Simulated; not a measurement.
**TiPd2: the effect of functional**

The system is TiPd2.

```
CELL_PARAMETERS angstrom
-1.54623 1.70746 4.32556
1.54623 -1.70746 4.32556
1.54623 1.70746 -4.32556
ATOMIC_POSITIONS crystal
Pd 0.34234 0.34234 0.00000
Pd 0.65766 0.65766 0.00000
Ti 0.00000 0.00000 0.00000
```

The cell comes from a database or a generator and needn't be the stable form of this composition.

Alike in all runs:

| Property | Result |
| --- | --- |
| Program | unnamed code |
| Task | band structure |
| Potentials or basis | all-electron LAPW, scalar-relativistic |
| Basis error allowed | 0.002 eV/atom |
| k mesh | 11 × 11 × 11 |
| Occupations | fermi-dirac, width 0.05 eV |
| Spin | no spin polarisation |

```tsv
functional	cutoff	pressure (GPa)
PBEsol	253 eV (chosen from the basis error)	-4.2
LDA	252 eV (chosen from the basis error)	-9.4
r2SCAN	253 eV (chosen from the basis error)	?
```

Task: What does the run with functional r2SCAN give?

Result: Pressure -0.5 GPa.

Wall-clock times with 3 atoms in the input: LDA band structure, 70 s; PBEsol band structure, 70 s; r2SCAN band structure, 82 s. They ran on 2 threads of Intel Xeon Platinum 8259CL (Skylake/Cascade Lake). Each time covers all that its run computed. The hosts were shared with other jobs. The program was a development build.
